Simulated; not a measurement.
# Bilayer GeSe: what a tunnelling microscope would see

The task: relax bilayer GeSe and compute the vacuum tail of its states by energy, as an STM tip samples it.

Method: DFT PBE+D3(BJ), scalar-relativistic, plane waves, PAW.

## 1. The starting structure

Symmetry: P2_1/m, No. 11, monoclinic system. Conventional cell: a = 4.395 Å, b = 3.836 Å, c = 26.211 Å, α = 90.00°, β = 90.00°, γ = 90.00°. Around Ge (site symmetry m) lie 3 Se at 2.57 to 2.58 Å. Around Se (site symmetry m) lie 3 Ge at 2.57 to 2.58 Å.

Coordinates:

```cif
data_structure
_symmetry_space_group_name_H-M 'P2_1/m'
_symmetry_Int_Tables_number 11
_cell_length_a 4.3954
_cell_length_b 3.8355
_cell_length_c 26.2112
_cell_angle_alpha 90.000
_cell_angle_beta 90.000
_cell_angle_gamma 90.000
_cell_volume 441.88
loop_
_atom_site_label
_atom_site_type_symbol
_atom_site_symmetry_multiplicity
_atom_site_Wyckoff_symbol
_atom_site_fract_x
_atom_site_fract_y
_atom_site_fract_z
_atom_site_occupancy
Ge1 Ge 2 e 0.61130 0.25000 0.34336 1
Se1 Se 2 e 0.99760 0.75000 0.35390 1
Se2 Se 2 e 0.49760 0.25000 0.43945 1
Ge2 Ge 2 e 0.11130 0.75000 0.44999 1
```

Two layers cut from the bulk, bulk lattice in the plane.

## 2. Relaxing the atoms

Input file input.yaml:

```yaml
crystal:
  lattice:
    - [3.8355, 0.0, 0.0]
    - [0.0, 4.3954, 0.0]
    - [0.0, 0.0, 26.2111975174]
  atoms:
    - { symbol: Ge, position: [0.75, 0.6113, 0.3433647011] }
    - { symbol: Se, position: [0.25, 0.9976, 0.353899631] }
    - { symbol: Se, position: [0.75, 0.4976, 0.4394520404] }
    - { symbol: Ge, position: [0.25, 0.1113, 0.4499869703] }
    - { symbol: Ge, position: [0.75, 0.8887, 0.5500130297] }
    - { symbol: Se, position: [0.25, 0.5024, 0.5605479596] }
    - { symbol: Se, position: [0.75, 0.0024, 0.646100369] }
    - { symbol: Ge, position: [0.25, 0.3887, 0.6566352989] }
basis:
  ecutwfc: 420.0
  fft_grid_basis: typed
kpoints:
  mp_grid: { grid: [7, 6, 1] }
hamiltonian:
  xc: pbe
  dispersion: d3bj
  pseudopotentials: { kind: paw }
scf:
  occupations: { method: gaussian, width: 0.05 }
output:
  forces: true
  eigenvalues: true
efield:
  axis: 3
  dipole_correction: true
  ramp_width: 0.04
relax:
  adjacent_minimum: "off"
  f_tol: 0.04
  max_steps: 40
```

Run with:

```bash
$ dft run input.yaml --threads 2 --pin off --max-ram 4423MiB --backend cpu --events-out ev --progress --plain --runs-dir out
```

Output:

```text
Warning: RAYON_NUM_THREADS=2 ignored (pool sized by the plan → 2); use --threads N
Engine: dft, aarch64-unknown-linux-gnu
Pseudopotentials: kind: paw
Pseudopotential: Ge, paw, valence charge 14, recommended cutoff 420 eV (normal), Ge.paw
Pseudopotential: Se, paw, valence charge 16, recommended cutoff 420 eV (normal), Se.paw
Functional definition: PBE
  parameter kappa = 0.804
  parameter beta = 0.06672455060314922
  exchange = pbe_x(kappa = kappa, mu = beta*pi^2/3)
  correlation = pbe_c(beta = beta)
Crystal: 8 atoms, lattice volume = 441.883 Å³
Basis set: ecut = 420 eV, 8673 PW (Γ), exchange–correlation on 54×60×360 points (8 copies of the dense FFT grid, shifted against one another)
Bands: 72, of which v1, the nominal top of the filled ones, is band 60 counted from 1 (59 counted from 0)
Symmetry: 2 space group operations
k-points: 16 of 42 (time reversal used)
Non-local potential: Ge, projectors of the file, l = 0: 2, l = 1: 2, l = 2: 3, l = 3: 1
Non-local potential: Se, projectors of the file, l = 0: 2, l = 1: 2, l = 2: 3, l = 3: 1
PAW form: soft (Blöchl's): semilocal exchange-correlation on the pseudo side does not see the compensation charge
PAW one-centre angular grid: Ge, 590 points (default); XC on 64 Gauss nodes
PAW one-centre angular grid: Se, 590 points (default); XC on 64 Gauss nodes
Initial density: superposition of atomic densities (neutral atoms: chi_scale 0, normalization atom), corrected by the library's trained network
Initial wavefunctions: pseudopotential atomic-orbital guess
Functional: x = pbe(κ = 0.804, μ = 0.2195149727645171), c = pbe(β = 0.06672455060314922)
SCF iter   1: F=—  HF=-39060.221659 eV  |F-HF|=—  |Δ(HF+E_count)|=         —  Δρ=1.27e-3  dr2=2.69e-2  ethr=1.77e-3  p=0.000 e·Å  D=1.30e-13 V/Å  ΔV_dip=-0.00 eV  dr2_dipole=2.63e-8  V_vac-E_F(+/−)=4.17/4.17 eV  ⟨swp⟩=6.8  Hψ=4372  notcnv=0  defer=4
efield: sawtooth ramp at fractional position 0.9800 (placed from the atoms, in the widest stretch of the axis that holds none; the zero of the levels goes with the place), width 0.0400; the density the first Hamiltonian is built on has a dipole p = 0.000 e·Å; the dipole correction subtracts the counter field D = 1.30e-13 V/Å, which shifts the + side's vacuum level by -0.00 eV against the − side's; the planar-averaged density in the ramp window peaks in size at 1.1e-5 e/Å³
preconditioner: auto → Resta (q_TF=auto, 2.196 Å⁻¹)  ε∞=2.5  [insulator: Δε(μ)=1.019 eV  Ē_g=9.081 eV  σ=0.050 eV  W_gap=1.00  n_scr=82 (ndim 8)  ℏωp=11.2 eV  f_vac=0.564  D(μ)=0.00/eV (n_scr^D=0)  ε∞_Penn≈2.5  vacuum switching on, ρ_ref=6.0e-3 e/Å³]
SCF iter   2: F=—  HF=-39060.219169 eV  |F-HF|=—  |Δ(HF+E_count)|=   2.49e-3  Δρ=7.02e-4  dr2=1.60e-2  ethr=2.24e-5  p=0.000 e·Å  D=3.05e-5 V/Å  ΔV_dip=-0.00 eV  dr2_dipole=1.23e-7  V_vac-E_F(+/−)=4.22/4.22 eV  ⟨swp⟩=2.1  Hψ=1774  notcnv=0  defer=84
SCF iter   3: F=—  HF=-39060.217752 eV  |F-HF|=—  |Δ(HF+E_count)|=   1.42e-3  Δρ=4.17e-4  dr2=1.19e-3  ethr=1.33e-5  p=-0.000 e·Å  D=-7.75e-6 V/Å  ΔV_dip=0.00 eV  dr2_dipole=2.28e-8  V_vac-E_F(+/−)=4.15/4.15 eV  ⟨swp⟩=2.0  Hψ=1219  notcnv=0  defer=84
SCF iter   4: F=—  HF=-39060.218139 eV  |F-HF|=—  |Δ(HF+E_count)|=   3.87e-4  Δρ=1.35e-4  dr2=1.04e-4  ethr=9.89e-7  p=0.000 e·Å  D=3.04e-5 V/Å  ΔV_dip=-0.00 eV  dr2_dipole=1.81e-7  V_vac-E_F(+/−)=4.12/4.12 eV  ⟨swp⟩=2.0  Hψ=1339  notcnv=0  defer=84
iter 5 did not close the SCF: its close was put off for the readings that it lacked (scf_convergence_deferred on its scf_iter line)
SCF iter   5: F=-39060.218205 eV  HF=-39060.218209 eV  |F-HF|=3.68e-6  |Δ(HF+E_count)|=   6.99e-5  Δρ=4.01e-5  dr2=1.32e-5  ethr=8.66e-8  p=-0.000 e·Å  D=-8.40e-5 V/Å  ΔV_dip=0.00 eV  dr2_dipole=1.37e-6  V_vac-E_F(+/−)=4.11/4.10 eV  ⟨swp⟩=2.0  Hψ=2051  notcnv=0  defer=84
SCF iter   6: F=-39060.218192 eV  HF=-39060.218212 eV  |F-HF|=2.05e-5  |Δ(HF+E_count)|=   3.02e-6  Δρ=1.91e-5  dr2=1.46e-5  ethr=1.10e-8  p=0.000 e·Å  D=2.03e-4 V/Å  ΔV_dip=-0.01 eV  dr2_dipole=7.93e-6  V_vac-E_F(+/−)=4.10/4.10 eV  ⟨swp⟩=9.8  Hψ=4989  notcnv=0
WARN: dispersion: an atom stands within reach of a switch of its C6 between two reference coordination numbers of its element: through that C6 alone, e_disp changes by 0.025 eV or more while the distances to its neighbours run over a stretch of 0.05 Å that contains this geometry (sites counted from 0 in the run's list of atoms or, in a supercell that it derives, in that cell's: here a list of 8) — site 3 (Ge): coordination number 3.367 (about 3.15 to 3.58 with every neighbour 0.05 Å farther or nearer), switch near 3.408 between the references 2.919 (weight 0.58) and 3.897 (weight 0.42), e_disp changing by some 0.03 eV; site 4 (Ge): coordination number 3.367 (about 3.15 to 3.58 with every neighbour 0.05 Å farther or nearer), switch near 3.408 between the references 2.919 (weight 0.58) and 3.897 (weight 0.42), e_disp changing by some 0.03 eV; some 0.06 eV in sum. This is how the published method behaves, and the energy and the forces stay consistent. Where you compare this geometry's total energy with another's, compare their components.e_disp too, and, where the geometries are yours to choose, keep both on one side of the switch, which a site's coordination number tells: a relaxation that ends in reach of it can search the other side under relax.adjacent_minimum: search, except where no move that the cell, the constraints and the symmetry allow carries the atom there
SCF 1 converged in 6 iterations: F = -39060.218192 eV  dr2 = 1.46e-5
relax step   1: F+E_penalty+E_count = -39060.21819156 eV  Δ(F+E_penalty+E_count) = +0.000e0 eV  max|allowed force component| = 2.283e-1 eV/Å  Δτ_max = 0.0000 Å  (6 SCF iters, dr2 threshold 4.00e-5 eV, accepted)
[... 14 lines left out ...]
relax step   2: F+E_penalty+E_count = -39060.23468121 eV  Δ(F+E_penalty+E_count) = -1.649e-2 eV  max|allowed force component| = 1.855e-1 eV/Å  Δτ_max = 0.1921 Å  (8 SCF iters, dr2 threshold 3.26e-6 eV, accepted)
[... 12 lines left out ...]
relax step   3: F+E_penalty+E_count = -39060.25856785 eV  Δ(F+E_penalty+E_count) = -2.389e-2 eV  max|allowed force component| = 8.090e-2 eV/Å  Δτ_max = 0.0697 Å  (8 SCF iters, dr2 threshold 2.15e-6 eV, accepted)
[... 12 lines left out ...]
relax step   4: F+E_penalty+E_count = -39060.26431275 eV  Δ(F+E_penalty+E_count) = -5.745e-3 eV  max|allowed force component| = 4.628e-2 eV/Å  Δτ_max = 0.0682 Å  (8 SCF iters, accepted)
[... 12 lines left out ...]
relax step   5: F+E_penalty+E_count = -39060.26618768 eV  Δ(F+E_penalty+E_count) = -1.875e-3 eV  max|allowed force component| = 1.648e-2 eV/Å  Δτ_max = 0.0330 Å  (8 SCF iters, accepted)
SCF converged after 8 iterations
Free energy (F): -39060.266188 eV
Harris-Foulkes:  -39060.266188 eV  (|F-HF|=1.53e-8)
Internal energy: -39060.266188 eV  (E = F + TS)
E sigma→0 (E₀):  -39060.266188 eV
Fermi energy:    1.415379 eV
Dipole field:    D = -0.000020 V/Å  (p = -0.000049 e·Å, saw-weighted, corrected)
Work function:   Φ+ = 4.0721 eV   Φ− = 4.0716 eV
Levels:          The Fermi level and band energies are counted from a zero that moves with the ramp; work functions are not
--- Per-component energies (eV) ---
  E_band       = -2998.762668
  E_kinetic    = 910.389913
  E_local      = -138924.499989  (includes V_loc(G=0)·N_el)
  E_nonlocal   = -725.973232
  E_hartree    = 68364.299401
  E_xc         = -717.306418
  E_vxc        = -647.643557  (∫ρ·V_xc dr)
  E_paw        = -15704.933682  (= ΣΔE_a)
  E_vpaw       = -339.611537  (= ΣTr[D̂ρ^β])
  E_aug_tail   = -0.001239  (compensation charges beyond the density's cutoff)
  E_efield     = 0.000000  (sawtooth field / dipole correction)
  E_vefield    = 0.000000  (∫n·V_field dr)
  E_ewald      = 47740.122608
  E_disp       = -2.363549  (pairwise vdW)
  E_smearing   = -0.000000  (= −TS)
  E_closure    = 0.000000  (closes the sum)
  Σ components = -39060.266188   (vs F -39060.266188, Δ=0.00e0)
--- Forces (eV/Å), atoms counted from 1 ---
  atom   1  Ge     0.00000000    -0.01357490     0.00618079
  atom   2  Se     0.00000000     0.00776654     0.01281551
  atom   3  Se     0.00000000     0.00922614    -0.01052661
  atom   4  Ge     0.00000000     0.00360275    -0.01619230
  atom   5  Ge     0.00000000    -0.00401359     0.01647637
  atom   6  Se     0.00000000    -0.00915604     0.01036427
  atom   7  Se     0.00000000    -0.00775351    -0.01308962
  atom   8  Ge     0.00000000     0.01390241    -0.00602077
  max |Σ_I F_I| component: 7.63e-6 eV/Å
--- Band table (eV; the first three rows and the last of 16) ---
  k-point 0: bands = ["-46.7011", "-46.7009", "-46.6997", "-46.6996", "-46.6727", "-46.6724", "-46.6676", "-46.6673", "-46.6592", "-46.6591", "-46.5867", "-46.5866", "-46.5853", "-46.5852", "-46.5523", "-46.5523", "-46.5461", "-46.5460", "-46.5364", "-46.5363", "-23.6750", "-23.6735", "-23.6730", "-23.6724", "-23.6439", "-23.6430", "-23.6370", "-23.6286", "-23.6225", "-23.6220", "-23.5713", "-23.5712", "-23.5691", "-23.5691", "-23.5427", "-23.5426", "-23.5317", "-23.5317", "-23.5215", "-23.5214", "-13.4262", "-13.2129", "-12.0190", "-11.7513", "-6.8209", "-6.5189", "-4.7843", "-4.6942", "-3.9367", "-3.0950", "-2.6661", "-2.4467", "-2.2285", "-1.9816", "-1.0910", "-0.9304", "-0.8793", "-0.5767", "0.2245", "0.6411", "1.9681", "3.2868", "3.6414", "3.6799", "4.1773", "4.3385", "4.7859", "5.1012", "5.2204", "5.3476", "5.9776", "6.2160"]
[... 3 lines left out ...]
--- Relaxed structure (5 steps of the walk, 5 accepted, 0 SCFs on fresh bases) ---
  F+E_penalty+E_count = -39060.26618768 eV   max|allowed force component| = 1.648e-2 eV/Å
  atoms:
    - { symbol: Ge, position: [0.7500000000000001, 0.6004846460200065, 0.3447604517697781] }
    - { symbol: Se, position: [0.25000000000000006, 0.9999255937767119, 0.34853130513846464] }
    - { symbol: Se, position: [0.7500000000000001, 0.5018919013694719, 0.4403628595188903] }
    - { symbol: Ge, position: [0.25000000000000006, 0.10415238668167856, 0.44552227852661613] }
    - { symbol: Ge, position: [0.7500000000000001, 0.8958746632618872, 0.5544771232997012] }
    - { symbol: Se, position: [0.25000000000000006, 0.49812109673411875, 0.5596371629081843] }
    - { symbol: Se, position: [0.7500000000000001, 5.796112678873905e-5, 0.6514700066175908] }
    - { symbol: Ge, position: [0.25000000000000006, 0.3994917510293367, 0.6552388122207738] }
```

Run time: 4.2 min. Hardware: 2 threads of Arm Neoverse N1, shared host; peak memory 0.88 GiB.

The steps of the relaxation:

```csv
step,energy from step 1 (eV/cell),largest force component (eV/Å)
1,0.0000,0.2283
2,-0.0165,0.1855
3,-0.0404,0.0809
4,-0.0461,0.0463
5,-0.0480,0.0165
```

Step 1 is the start.

The cell repeats along c, and a dipole correction in the vacuum removes the field between the copies.

Read from this run: gap on the mesh 1.11 eV.

## 3. Densities by energy window

The windows are in eV from the zero of bias; a denser mesh resolves them.

Input file input.yaml:

```yaml
crystal:
  lattice:
    - [3.8355, 0.0, 0.0]
    - [0.0, 4.3954, 0.0]
    - [0.0, 0.0, 26.2111975174]
  atoms:
    - { symbol: Ge, position: [0.75, 0.600484646, 0.3447604518] }
    - { symbol: Se, position: [0.25, 0.9999255938, 0.3485313051] }
    - { symbol: Se, position: [0.75, 0.5018919014, 0.4403628595] }
    - { symbol: Ge, position: [0.25, 0.1041523867, 0.4455222785] }
    - { symbol: Ge, position: [0.75, 0.8958746633, 0.5544771233] }
    - { symbol: Se, position: [0.25, 0.4981210967, 0.5596371629] }
    - { symbol: Se, position: [0.75, 5.79611e-05, 0.6514700066] }
    - { symbol: Ge, position: [0.25, 0.399491751, 0.6552388122] }
basis:
  ecutwfc: 420.0
  fft_grid_basis: typed
kpoints:
  mp_grid: { grid: [19, 16, 1] }
hamiltonian:
  xc: pbe
  dispersion: d3bj
  pseudopotentials: { kind: paw }
scf:
  occupations: { method: gaussian, width: 0.05 }
output:
  forces: true
  eigenvalues: true
  band_densities:
    - { e_range: [-2.55, -1.75] }
    - { e_range: [-1.75, -1.15] }
    - { e_range: [-1.15, -0.8] }
    - { e_range: [-0.8, 0.0] }
    - { e_range: [0.0, 0.8] }
    - { e_range: [0.8, 1.15] }
    - { e_range: [1.15, 1.75] }
    - { e_range: [1.75, 2.35] }
  band_residual_tolerance: 1.0e-05
  write_potential: true
  elf: true
  write_density: true
  volumetric_format: npy
efield:
  axis: 3
  dipole_correction: true
  ramp_width: 0.04
checkpoint:
  read: start.run
  write: ck
  compress: false
  write_wavefunctions: false
  write_every: 100000
```

Run with:

```bash
$ dft run input.yaml --threads 2 --pin off --max-ram 4423MiB --backend cpu --events-out ev --progress --plain --runs-dir out
```

Output, cut to the lines that bear on the results:

```text
Warning: RAYON_NUM_THREADS=2 ignored (pool sized by the plan → 2); use --threads N
[...]
Pseudopotentials: kind: paw
Pseudopotential: Ge, paw, valence charge 14, recommended cutoff 420 eV (normal), Ge.paw
Pseudopotential: Se, paw, valence charge 16, recommended cutoff 420 eV (normal), Se.paw
Functional definition: PBE
[...]
Crystal: 8 atoms, lattice volume = 441.883 Å³
Basis set: ecut = 420 eV, 8673 PW (Γ), exchange–correlation on 54×60×360 points (8 copies of the dense FFT grid, shifted against one another)
Bands: 72, of which v1, the nominal top of the filled ones, is band 60 counted from 1 (59 counted from 0)
Symmetry: 2 space group operations
Space group: Pm (ITA 6), of the structure as read, at distance tolerance 7.6e-5 Å
k-points: 90 of 304 (time reversal used)
[...]
Stability of the state it starts from, as read at its close in the unpolarized treatment: not read negative (Ritz values of 1 − χ₀K, real part plus size of imaginary part, from 1.0 to 1.1, by its mixing steps under the symmetry group of the SCF that read it)
[...]
WARN: dispersion: an atom stands within reach of a switch of its C6 between two reference coordination numbers of its element: through that C6 alone, e_disp changes by 0.025 eV or more while the distances to its neighbours run over a stretch of 0.05 Å that contains this geometry (sites [...]
  atom   3  Se     0.00000000     0.00728556    -0.01902974
  atom   4  Ge     0.00000000     0.00658015    -0.01614882
  atom   5  Ge     0.00000000    -0.00699057     0.01637531
  atom   6  Se     0.00000000    -0.00722771     0.01891184
  atom   7  Se     0.00000000    -0.00582007    -0.02381979
  atom   8  Ge     0.00000000     0.01278658    -0.00592119
[...]
--- Band table (eV; the first three rows and the last of 90) ---
[...]
--- Band densities, each state counted as filled ---
  window                                       electrons  max residual (eV)  cut levels
  e_range: [-2.55, -1.75]                       4.519737             3.5e-9           0
  e_range: [-1.75, -1.15]                       3.256579             3.5e-9           0
  e_range: [-1.15, -0.8]                        1.236842             3.5e-9           0
  e_range: [-0.8, 0]                            0.217105             2.7e-9           0
  e_range: [0, 0.8]                             0.940789             3.5e-6           0
  e_range: [0.8, 1.15]                          1.296053             3.5e-6           0
  e_range: [1.15, 1.75]                         2.671053             3.5e-6           0
  e_range: [1.75, 2.35]                         3.532895             2.7e-6           0
```

Run time: 8.2 min. Hardware: 2 threads of Arm Neoverse N1, shared host; peak memory 2 GiB.

This gives gap on the mesh 0.90 eV.

band_densities.tsv:

```
# window	n_electrons	max_residual_ev	n_cut_levels
# fermi_ev = 1.441823
# range_zeros_ev = 1.441823
# range_zeros_ev: from where a range's energies are measured, in spin up and in spin down where the run solves two channels
e_range_-2.55_-1.75	4.519737	3.533e-9	0
e_range_-1.75_-1.15	3.256579	3.484e-9	0
e_range_-1.15_-0.8	1.236842	3.501e-9	0
e_range_-0.8_0	0.217105	2.678e-9	0
e_range_0_0.8	0.940789	3.457e-6	0
e_range_0.8_1.15	1.296053	3.462e-6	0
e_range_1.15_1.75	2.671053	3.500e-6	0
e_range_1.75_2.35	3.532895	2.688e-6	0
```

## 4. Simulated images

Tersoff–Hamann simulation (s-wave tip); biases are sample biases. Zero bias lies in the gap, 0.45 eV above the top filled level.

Images at several biases, each described by its contrast.

```json
{"bias": "−2.55 V", "height (Å)": "4.0", "bright/dark": "2.6", "brightest over": "top Ge atoms"}
{"bias": "−1.75 V", "height (Å)": "4.0", "bright/dark": "3.1", "brightest over": "top Ge atoms"}
{"bias": "−1.15 V", "height (Å)": "4.0", "bright/dark": "5.5", "brightest over": "top Ge atoms"}
{"bias": "−0.80 V", "height (Å)": "4.0", "bright/dark": "5.7", "brightest over": "top Ge atoms"}
{"bias": "+0.80 V", "height (Å)": "4.0", "bright/dark": "1.4", "brightest over": "top Ge atoms"}
{"bias": "+1.15 V", "height (Å)": "4.0", "bright/dark": "1.3", "brightest over": "top Ge atoms"}
{"bias": "+1.75 V", "height (Å)": "4.0", "bright/dark": "1.3", "brightest over": "top Ge atoms"}
{"bias": "+2.35 V", "height (Å)": "4.0", "bright/dark": "1.5", "brightest over": "top Ge atoms"}
```

The slab has a gap of 0.90 eV on its k-mesh, so no current flows between −0.45 V and +0.45 V.

Constant-current image at a set point of 1.6 × 10⁻⁶ e/Å³, bias −0.80 V (filled states), over one surface cell. Columns run along a, rows up along b; exposed atoms at Ge (0.25, 0.40), Se (0.75, 0.00).

Ten even steps from '0' (0.00 pm) to '9' (86.62 pm):
```
22222222222222111222
11111111111111111111
01111111110000000000
12223332221000000000
23344444332110000011
44555655544321111123
56667776665433222334
77888888877655444556
78899999887766555667
88999999988776666677
89999999998876666678
88999999988776666677
88999999988776666677
78889998887766555667
77788888777665555566
55666666655544333445
44555555544433333334
33344444333322222223
```

The brightest spots lie over the top Ge atoms; the darkest points are over hollow sites. The corrugation is 87 pm at a mean tip height of 3.4 Å.

Constant-current image at a set point of 3.0 × 10⁻⁴ e/Å³, bias +0.80 V (empty states), over one surface cell. Columns run along a, rows up along b; exposed atoms at Ge (0.25, 0.40), Se (0.75, 0.00).

Ten even steps from ' ' (0.00 pm) to '@' (36.33 pm):
```
::::::::::::::::::::::::::::::::::::::::
........................................
                                        
      ..........                        
........::::::........                  
::::::----------::::::....          ....
----==============----::::..........::::
++****##########****++====----::----====
**####%%%%%%%%%%####**++++====--====++++
####%%%%@@@@@@%%%%####**++++======++++**
##%%@@@@@@@@@@@@@@%%####**++++++++++**##
%%%%@@@@@@@@@@@@@@%%%%####**********####
%%%%@@@@@@@@@@@@@@%%%%####**********####
##%%%%%%@@@@@@%%%%%%####**************##
######%%%%%%%%%%######******++++++******
++++++++++**++++++++++++++++======++++++
========================================
----------------------------------------
```

The brightest spots lie over the top Ge atoms; the darkest points are over hollow sites. The corrugation is 36 pm at a mean tip height of 3.0 Å.

## 5. More from the same densities

Decay of the current with height.

Near 4 Å the plane average falls as exp(−1.91 z/Å), a factor of 6.8 per ångström, which gives an apparent barrier of 3.5 eV (0.952 eV Å² times the slope squared). The vacuum level lies 4.05 eV above zero bias.

Shares of each window's states by atomic plane (%), top plane first:

| window (eV) | states | 1 GeSe | 2 GeSe | 3 GeSe | 4 GeSe |
| --- | --- | --- | --- | --- | --- |
| -2.55 to -1.75 | 4.52 | 26 | 24 | 24 | 26 |
| -1.75 to -1.15 | 3.26 | 26 | 24 | 23 | 26 |
| -1.15 to -0.8 | 1.24 | 28 | 23 | 22 | 28 |
| -0.8 to +0 | 0.22 | 28 | 22 | 22 | 28 |
| +0 to +0.8 | 0.94 | 23 | 27 | 26 | 23 |
| +0.8 to +1.15 | 1.30 | 25 | 26 | 25 | 25 |
| +1.15 to +1.75 | 2.67 | 26 | 24 | 24 | 26 |
| +1.75 to +2.35 | 3.53 | 26 | 24 | 23 | 26 |

## 6. Results

| quantity | value |
| --- | --- |
| vacuum level over zero bias, top face | 4.05 eV |
| gap of the slab on its mesh | 0.90 eV |
| corrugation at −0.80 V, tip 3.4 Å up | 87 pm |
| corrugation at +0.80 V, tip 3.0 Å up | 36 pm |

In words: At −0.80 V the brightest spots lie over the top Ge atoms; the darkest points are over hollow sites. At +0.80 V the brightest spots lie over the top Ge atoms; the darkest points are over hollow sites. A real tip's own states and forces would change the contrast.

These are semilocal Kohn-Sham gaps, which aren't the measured quantity. Such gaps usually fall short of the measured ones.
